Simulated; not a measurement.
The system is LaTe.

```
La Te
1.0
     0.00000    3.21800    3.21800
     3.21800    0.00000    3.21800
     3.21800    3.21800    0.00000
La Te
1 1
Direct
  0.00000 0.00000 0.00000
  0.50000 0.50000 0.50000
```

| Property | Result |
| --- | --- |
| Program | unnamed code |
| Task | single point |
| Functional | PBEsol |
| Potentials or basis | all-electron LAPW, scalar-relativistic |
| Cutoff | 163 eV (chosen from the basis error) |
| Basis error allowed | 0.001 eV/atom |
| k mesh | 7 × 7 × 7 |
| Occupations | fermi-dirac, width 0.05 eV |
| Spin | no spin polarisation |

On this cell: pressure -1.2 GPa; largest force zero by symmetry; band gap on the k mesh none (metal or under the smearing width).

The same run follows on a disturbed copy (atoms moved at random, drawn with an rms of 0.05 Å):

```
CELL_PARAMETERS angstrom
0.00000 3.21800 3.21800
3.21800 0.00000 3.21800
3.21800 3.21800 0.00000
ATOMIC_POSITIONS crystal
La 0.99319 0.00874 0.00306
Te 0.48979 0.50318 0.50677
```

Task: What changes?

Result: The energy (extrapolated to zero smearing) moves by +1.2 meV/atom; pressure -1.2 GPa; largest force 0.162 eV/Å; band gap on the k mesh none (metal or under the smearing width).

Forces on the atoms (eV/Å):
```
La  -0.033  0.006 -0.159
Te   0.033 -0.006  0.159
```

Cost: of two timed runs behind this (PBEsol single point; inputs of 2 atoms), the shorter needed 3.4 s of wall time and the longer 41 s, on 2 threads of Arm Neoverse V2. Launch command: `dft run input.yaml --threads 2 --pin off --max-ram 6144MiB --backend cpu --events-out ev --progress --plain --runs-dir out`. The hosts were shared, and the program was a development build.
